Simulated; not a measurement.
Calculated coordination and Al-27 quadrupole coupling for LiAl₃Si₉N₁₄O₂

Cell: a computed structure from the Materials Project (it need not be an observed phase), atoms as given.

```
Li Al Si N O
1.0
     5.71185    0.00000    0.00000
     0.01727    7.86512    0.00000
     0.03216    3.89453    6.84663
Li Al Si N O
1 3 9 14 2
Direct
  0.27676 0.33201 0.33758
  0.54426 0.75498 0.16641
  0.84360 0.42277 0.49827
  0.33897 0.57630 0.90874
  0.85014 0.48250 0.08002
  0.54373 0.17108 0.08193
  0.83842 0.08368 0.42733
  0.05320 0.83189 0.25290
  0.34053 0.91093 0.51389
  0.53963 0.09427 0.74108
  0.03892 0.91620 0.83200
  0.33248 0.51209 0.57224
  0.05241 0.24959 0.92261
  0.04487 0.99624 0.00422
  0.79697 0.31553 0.00113
  0.91331 0.33219 0.32430
  0.54669 0.01397 0.98775
  0.54318 0.34575 0.59198
  0.56349 0.05124 0.34269
  0.06581 0.94999 0.39196
  0.28256 0.66819 0.32122
  0.79887 0.01486 0.67558
  0.29707 0.99257 0.68481
  0.41382 0.67043 0.65278
  0.07467 0.38573 0.67238
  0.05271 0.66330 0.95510
  0.29308 0.30915 0.01940
  0.58070 0.59587 0.05812
  0.80793 0.69001 0.31493
```

Atom numbers follow the list; atoms alike are taken as one site, whose name carries the number of the first.

Level of theory: DFT, r2SCAN, plane waves and PAW, scalar-relativistic, 500 eV cutoff, Γ-centred 4×4×4 k-points, Fermi–Dirac smearing 0.02 eV.

Q(Al-27) = 146.6 mb.

Question: Order the Al environments from the weakest to the strongest quadrupole coupling.
A. Al4: 3 N at 1.82–1.87 Å, 1 O at 1.87 Å; also 1 N at 2.86 Å
B. Al2: 2 N at 1.82–1.83 Å, 2 O at 1.82–1.84 Å
C. Al3: 3 N at 1.82–1.87 Å, 1 O at 1.88 Å; also 2 N at 2.81–3.05 Å

Answer: A (9.83 MHz, η = 0.95), B (11.8 MHz, η = 1.00), C (15.3 MHz, η = 0.44).

At Al3 V_zz points along its one bond to O (within 12°). Like point charges on the first shell alone (each adding as 1/d³) would give the same order, so the shape of the shell goes a long way to explain it.

At this cell the principal stresses reach 5 GPa in size with r2SCAN, which can matter for small gradients. With these PAW files V_zz is typically within 2 to 3 % of all-electron values, but misses above 10 % occur on Al.

Timing: the run behind this (29 atoms in its input) took 3.2 min on one thread of Intel Xeon Platinum 8488C (Sapphire Rapids). Command: `dft run input.yaml --threads 1 --pin off --max-ram 2560MiB --backend cpu --events-out ev --progress --plain --runs-dir out`. The host was shared with other jobs. The program was a development build.
